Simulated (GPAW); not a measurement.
# TaWC2 (R-3m) in GPAW: single point with PBE

Aim: the single point of TaWC2 with PBE.

Program: GPAW 26.7.0. These are calculated values, not measurements. Logs are shortened: lines on timing, memory, paths and dates and some standing lists are left out, and cuts for length are marked. The log counts tension as positive stress, the text compression.

### 1 The undisturbed crystal

The structure is trigonal, space group R-3m (No. 166). Conventional cell: a = 3.144 Å, b = 3.144 Å, c = 15.305 Å, α = 90.00°, β = 90.00°, γ = 120.00°. W (site symmetry -3m) has 6 C at 2.21 Å as nearest neighbours. Around Ta (site symmetry -3m) lie 6 C at 2.23 Å. Around C (site symmetry 3m) lie 3 W at 2.21 Å and 3 Ta at 2.23 Å.

The cell comes from a database or a generator and needn't be the stable form of this composition.

### 2 Single point, PBE (strain = 0.02)

Input file run.py:

```python
from ase import Atoms
from ase.dft.bandgap import bandgap
from ase.io import write
from ase.units import Bohr, GPa
from gpaw import GPAW, PW
from gpaw.elf import elf_from_dft_calculation

atoms = Atoms(['W', 'Ta', 'C', 'C'],
              cell=[[1.603292249, 0.9075109917, 5.1016196719],
                    [-1.603292249, 0.9075109917, 5.1016196719],
                    [0.0, -1.8150219835, 5.1016196719]],
              scaled_positions=[[0.0, 0.0, 0.0],
                                [0.5, 0.5, 0.5],
                                [0.250933, 0.250933, 0.250933],
                                [0.749067, 0.749067, 0.749067]],
              pbc=True)

calc = GPAW(mode=PW(800),
            xc='PBE',
            kpts={'size': (7, 7, 7), 'gamma': True},
            occupations={'name': 'fermi-dirac', 'width': 0.05},
            nbands=33,
            convergence={'density': 1e-05, 'energy': 1e-05},
            maxiter=150,
            txt='gpaw.txt')
atoms.calc = calc
energy = atoms.get_potential_energy()
forces = atoms.get_forces()
stress = atoms.get_stress()
calc.write('gs.gpw')
write('result.traj', atoms)
print(f'Energy: {energy:.6f} eV')
print('Forces (eV/A):')
print(forces.round(4))
print('Stress (GPa):', (stress / GPa).round(3))
print('Fermi level:', round(calc.get_fermi_level(), 4), 'eV')
print(f'Gap: {bandgap(calc)[0]:.4f} eV, direct: {bandgap(calc, direct=True)[0]:.4f} eV')

# fields on the real-space grid
write('density.cube', atoms, data=calc.get_pseudo_density() * Bohr**3)
write('potential.cube', atoms, data=calc.get_electrostatic_potential())
write('elf.cube', atoms, data=elf_from_dft_calculation(calc).data)
```

Potentials or basis: GPAW PAW data sets (gpaw-data 1.2.1), pw.

Started as:

```sh
$ OMP_NUM_THREADS=1 python run.py
```

gpaw.txt:

```text
__  _  _
 | _ |_)|_||  |
 |__||  | ||/\| - 26.7.0

Input parameters:
  mode=PW(ecut=800.0),
  convergence={'density': 1e-05, 'energy': 1e-05},
  kpts=MonkhorstPack(size=(7, 7, 7), gamma=True),
  maxiter=150,
  nbands=33,
  occupations=Occupations(name='fermi-dirac', width=0.05),
  xc=XC(name='PBE')

Diagonalizing LCAO Hamiltonian
Converting LCAO to pw mode

       C

       Ta

       C

       W

Atoms  # Å, Bohr magnetons
|   | symbol |        x |         y |         z |    initial magnetic moments |
|---|--------|----------|-----------|-----------|-----------------------------|
| 0 |      W | 0.000000 |  0.000000 |  0.000000 | ( 0.0000,  0.0000,  0.0000) |
| 1 |     Ta | 0.000000 | -0.000000 |  7.652430 | ( 0.0000,  0.0000,  0.0000) |
| 2 |      C | 0.000000 | -0.000000 |  3.840494 | ( 0.0000,  0.0000,  0.0000) |
| 3 |      C | 0.000000 | -0.000000 | 11.464365 | ( 0.0000,  0.0000,  0.0000) |

Unit cell  # Å
| periodic |         x |         y |        z |  lengths |    angles |
|----------|-----------|-----------|----------|----------|-----------|
|      yes |  1.603292 |  0.907511 | 5.101620 | 5.424080 | 33.895335 |
|      yes | -1.603292 |  0.907511 | 5.101620 | 5.424080 | 33.895335 |
|      yes |  0.000000 | -1.815022 | 5.101620 | 5.414871 | 34.385583 |

Number of symmetries: 4
Symmetry operations  # r_c * U_cc + t_c -> r_c
|   | kind |            matrix            |
|---|------|------------------------------|
| 0 |  E   |  1, 0, 0,  0, 1, 0,  0, 0, 1 |
| 1 |  σ   |  0, 1, 0,  1, 0, 0,  0, 0, 1 |
| 2 |  C2  |  0,-1, 0, -1, 0, 0,  0, 0,-1 |
| 3 |  i   | -1, 0, 0,  0,-1, 0,  0, 0,-1 |

BZ-sampling:
  Number of BZ points: 343
  Number of IBZ points: 100

  Monkhorst-Pack size: [7, 7, 7]
  Monkhorst-Pack shift: [0, 0, 0]

K-points  # in reciprocal-cell coordinates
|     |                                coordinates |     weight |
|-----|--------------------------------------------|------------|
|   0 | (  0.00000000,   0.00000000,   0.00000000) | 0.00291545 |
|   1 | (  0.00000000,   0.00000000,   0.14285714) | 0.00583090 |
|   2 | (  0.00000000,   0.00000000,   0.28571429) | 0.00583090 |
|   3 | (  0.00000000,   0.00000000,   0.42857143) | 0.00583090 |
|   4 | (  0.14285714,  -0.14285714,   0.00000000) | 0.00583090 |
|   5 | (  0.14285714,  -0.14285714,   0.14285714) | 0.01166181 |
|   6 | (  0.14285714,  -0.14285714,   0.28571429) | 0.01166181 |
|   7 | (  0.14285714,  -0.14285714,   0.42857143) | 0.01166181 |
|   8 | (  0.14285714,   0.00000000,  -0.42857143) | 0.01166181 |
|   9 | (  0.14285714,   0.00000000,  -0.28571429) | 0.01166181 |
| ... |                                            |            |
|  99 | (  0.42857143,   0.42857143,   0.42857143) | 0.00583090 |

Plane wave coefficients: 2319
Cutoff: 800.0 eV

Spin-components: 1 (collinear spins)
Bands:           33
Projectors:      22
Spin-degeneracy: 2
Datatype:        complex128

Parallelization:
  kpt:    1
  domain: 1
  band:   1

Density:
  Valence electrons: 35.0
  Components: 1
  Grid points: [36 36 36]
  Charge: 0.0  # |e|

Potential:
  Grid points: [36 36 36]

species:
  W:
    name:    Tungsten
    Z:       74.0
    valence: 14
    core:    60
    charge:  0.0  # [|e|]
    compensation charges:
      type: gauss
      rc: 0.40  # [Å]
      lmax: 2
    cutoffs:
      filter: 2.36  # [Å]
      core: 3.02  # [Å]
    projectors
    | kind |    occ | energy [eV] | rcut [Å] |
    |------|--------|-------------|----------|
    |   5s |  2.000 |     -78.830 |    1.344 |
    |   6s |  2.000 |      -5.697 |    1.344 |
    |   5p |  6.000 |     -43.233 |    1.355 |
    |   6p |  0.000 |      -1.367 |    1.355 |
    |   5d |  4.000 |      -4.494 |    1.228 |
    |    d |        |      22.717 |    1.228 |

    Using partial waves for W as LCAO basis

  Ta:
    name:    Tantalum
    Z:       73.0
    valence: 13
    core:    60
    charge:  0.0  # [|e|]
    compensation charges:
      type: gauss
      rc: 0.42  # [Å]
      lmax: 2
    cutoffs:
      filter: 2.36  # [Å]
      core: 3.45  # [Å]
    projectors
    | kind |    occ | energy [eV] | rcut [Å] |
    |------|--------|-------------|----------|
    |   5s |  2.000 |     -72.790 |    1.365 |
    |   6s |  2.000 |      -5.429 |    1.365 |
    |   5p |  6.000 |     -39.427 |    1.349 |
    |   6p |  0.000 |      -1.396 |    1.349 |
    |   5d |  3.000 |      -3.603 |    1.307 |
    |    d |        |      23.609 |    1.307 |

    Using partial waves for Ta as LCAO basis

  C:
    name:    Carbon
    Z:       6.0
    valence: 4
    core:    2
    charge:  0.0  # [|e|]
    compensation charges:
      type: gauss
      rc: 0.20  # [Å]
      lmax: 2
    cutoffs:
      filter: 1.14  # [Å]
      core: 1.14  # [Å]
    projectors
    | kind |    occ | energy [eV] | rcut [Å] |
    |------|--------|-------------|----------|
    |   2s |  2.000 |     -13.751 |    0.635 |
    |   2p |  2.000 |      -5.284 |    0.635 |
    |    s |        |      13.461 |    0.635 |
    |    p |        |      21.927 |    0.635 |
    |    d |        |       0.000 |    0.635 |

    Using partial waves for C as LCAO basis

Reference energy: -864999.369287  # eV

eigensolver:
  PPCG
  Converge bands: occupied
  niter=2

density mixing:
  MSR1-Mixer
  Pratt-step length: 0.05
  Maximum mixing coefficient: 0.75
  Old densities: 10
  SVD Regularization: 0.005
  Good broyden scale: 1.0
  Trust region scale: 1.0
  Backstep threshold: 4.0
  History deletion threshold: 6.0
  Fourier metric: weight=20.0, sigma=0.015

occupation numbers:
  Fermi-Dirac:
    width: 0.0500  # eV

poisson solver:
  ecut: 6400.0  # eV

xc functional:
  name: PBE with 2 nearest neighbor stencil

convergence criteria:
- Maximum integral of absolute [dens]ity change: 1e-05 electrons / valence electron
- Maximum [total energy] change in last 3 cyles: 1e-05 eV / valence electron
- Maximum integral of absolute [eigenst]ate change: 4e-08 eV^2 / valence electron
maximum number of iterations: 150

SCF iterations
|iter     | |      energy | eigst |  dens |
|---------|-|-------------|-------|-------|
|iter:   1| |  -44.451798 | +0.09 |       |
|iter:   2| |  -43.234745 | -2.19 | -0.86 |
|iter:   3| |  -40.532236 | -1.13 | -0.93 |
|iter:   4| |  -40.650021 | -2.46 | -1.63 |
|iter:   5| |  -40.509787 | -2.99 | -1.58 |
|iter:   6| |  -40.523380 | -3.48 | -1.94 |
|iter:   7| |  -40.523352 | -4.96 | -2.83 |
|iter:   8| |  -40.523361c| -6.43 | -3.60 |
|iter:   9| |  -40.523362c| -7.47c| -4.07 |
|iter:  10| |  -40.523362c| -7.72c| -4.81 |
|iter:  11| |  -40.523362c| -8.52c| -5.42c|

Converged in 11 steps
Energy contributions relative to reference atoms: (reference = -864999.369287)

Energy contributions:
  Kinetic:          17.821403
  Coulomb:         -22.189086
  Zero:             -0.087744
  External:          0.000000
  Xc:              -36.061661
  Entropy:          -0.012549
  Spinorbit:         0.000000
  ----------------------------
  Free energy:     -40.529636
  Extrapolated:    -40.523362

dipole moment: (-0.000000, 0.000000, -56.972973)  # |e|*Ang

Fermi level: 14.290
Eigenvalues  # (at kpt = [0.000, 0.000, 0.000])
| band index |      eig [eV] | occ [0-2] |
|------------|---------------|-----------|
|          0 |       -60.848 |     2.000 |
|        ... |               |           |
|         13 |        12.027 |     2.000 |
|         14 |        12.260 |     2.000 |
|         15 |        12.405 |     2.000 |
|         16 |        13.415 |     2.000 |
|         17 |        13.541 |     2.000 |
|         18 |        13.623 |     2.000 |
[... 8 lines left out ...]
|         27 |        23.420 |     0.000 |
|         28 |        24.128 |     0.000 |
|        ... |               |           |
|         32 |        36.916 |     0.000 |

No gap
No difference between direct/indirect transitions

Forces  # eV/Ang
|       x |        y |        z |
|---------|----------|----------|
| 0.00000 |  0.00000 |  0.00000 |  # W    0
| 0.00000 |  0.00000 |  0.00000 |  # Ta   1
| 0.00000 |  0.00304 |  0.07058 |  # C    2
| 0.00000 | -0.00304 | -0.07058 |  # C    3

Stress tensor  # eV/Ang^3
|         x |         y |         z |
|-----------|-----------|-----------|
|  0.079189 | -0.000000 | -0.000000 |
| -0.000000 |  0.035409 |  0.005932 |
| -0.000000 |  0.005932 |  0.048642 |

# Writing to gs.gpw (mode='')
```

Run time: 2.6 min. Hardware: 1 thread of Intel Xeon 6975P-C (Granite Rapids), shared host; peak memory 0.41 GiB.

Results:

* Free energy: -40.5296 eV
* Pressure: -8.7 GPa
* Largest force: 0.071 eV/Å
* Band gap on the k mesh: none (metal or under the smearing width)

Forces on the atoms (eV/Å):
```
W    0.000  0.000  0.000
Ta   0.000  0.000  0.000
C    0.000  0.003  0.071
C    0.000 -0.003 -0.071
```

Caveat: the density grid can change from cell to cell, which puts small steps into energies and stress; the program warned that so skewed a cell can give wrong results.
